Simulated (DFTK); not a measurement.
# CsI under changes of volume

One of the cells (59.551 Å³/atom); the others are scaled copies at fixed shape and fractional positions:

```xyz
2
Lattice="0.0000 3.9051 3.9051 3.9051 0.0000 3.9051 3.9051 3.9051 0.0000" Properties=species:S:1:pos:R:3 pbc="T T T"
Cs    0.0000    0.0000    0.0000
I     3.9051    3.9051    3.9051
```

The cell comes from a database or a generator and needn't be the stable form of this composition.

- Program: DFTK 0.8.2
- Functional: PBE
- Potentials or basis: dojo.nc.sr.pbe.v0_4_1.standard.upf (PBE)
- Cutoff: 952 eV
- k mesh: 6 × 6 × 6
- Occupations: fermi-dirac, width 0.05 eV
- Spin: no spin polarisation

```csv
volume (Å³/atom),energy over the lowest point (meV/atom),pressure (GPa),gap on the mesh (eV)
55.978,10.35,0.8,4.03
57.169,5.40,0.5,3.99
58.360,2.15,0.3,3.94
59.551,?,?,?
60.742,0.00,0.0,3.86
61.933,0.77,-0.2,3.82
63.124,2.60,-0.3,3.78
```

Problem. What does the run at 59.551 Å³/atom give?

Solution. Energy over the lowest point 0.41 meV/atom; pressure 0.1 GPa; gap on the mesh 3.90 eV.

Worked out: A Birch-Murnaghan fit of order 3 (a polynomial in V^(-2/3)) to the other rows has its minimum at 60.53 Å³/atom with B0 = V·E''(V) = 8.3 GPa and B' = 5.1. It gives 0.41 meV/atom at 59.551 Å³/atom, against the run's 0.41, and -dE/dV = 0.1 GPa, against 0.1. A straight line through the other rows of the gap, of slope -2.09 eV per unit of ln V (its deformation potential), gives 3.90 eV, against the run's 3.90.

Energies are extrapolated to zero smearing.

Caveats: spin-orbit coupling is left out, which moves the levels of the heavy elements.

Time and hardware: 7 timed runs behind this (PBE single point; inputs of 2 atoms) took 53 to 56 s of wall time each (median 54 s), on one thread of Intel Xeon 6975P-C (Granite Rapids). Launch command: `julia --threads=1 run.jl`. The hosts were shared with other jobs.
